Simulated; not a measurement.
PtAu:

```xyz
2
Lattice="1.4096 0.8139 4.7534 -1.4096 0.8139 4.7534 0.0000 -1.6277 4.7534" Properties=species:S:1:pos:R:3 pbc="T T T"
Au    0.0000    0.0000    0.0000
Pt    0.0000    0.0000    7.1301
```

The cell comes from a database or a generator and needn't be the stable form of this composition.

| Quantity | Value |
| --- | --- |
| Program | unnamed code |
| Task | relaxation of cell and atoms |
| Functional | PBEsol0 |
| Potentials or basis | built-in PAW |
| Cutoff | 420 eV (not typed: the program's choice for these potentials) |
| k mesh | 6 × 6 × 6 |
| Occupations | fermi-dirac, width 0.05 eV |
| Spin | no spin polarisation |

At the start: volume 16.36 Å³/atom.

Task: Where does the relaxation end?

Result: It ends after 6 steps and the volume is 15.75 Å³/atom (-3.7 %); space group R-3m (No. 166, to 0.05 Å).

Step by step:
```csv
step,energy change (eV),largest force (eV/Å),volume (Å³)
1,0.0000,0.0000,32.72
2,-0.0328,0.0000,31.66
3,-0.0336,0.0000,31.49
4,-0.0336,0.0000,31.50
5,-0.0336,0.0000,31.51
6,-0.0327,0.0000,31.51
```

Final structure:
```cif
data_structure
_symmetry_space_group_name_H-M 'P 1'
_symmetry_Int_Tables_number 1
_cell_length_a 4.9226
_cell_length_b 4.9226
_cell_length_c 4.9226
_cell_angle_alpha 33.012
_cell_angle_beta 33.012
_cell_angle_gamma 33.012
_cell_volume 31.51
loop_
_atom_site_label
_atom_site_type_symbol
_atom_site_fract_x
_atom_site_fract_y
_atom_site_fract_z
_atom_site_occupancy
Au1 Au 0.00000 0.00000 0.00000 1
Pt1 Pt 0.50000 0.50000 0.50000 1
```

Caveat: the k mesh is coarse (spacing up to 0.44 Å⁻¹), so the values aren't converged, least of all with exact exchange; the plane-wave basis is chosen anew once the cell has moved, so the energies of steps on either side of that aren't comparable; the PAW data sets come from PBE, with cores solved anew for the run's functional, which leaves a small shift of forces and pressure.

Run time: the PBEsol0 cell relaxation behind this (2 atoms in its input) took 89 s of wall time on one NVIDIA H100 GPU, with 2 threads of AMD EPYC 7R13 (Zen 3). The host was shared, so the time is rough. The program was a development build.
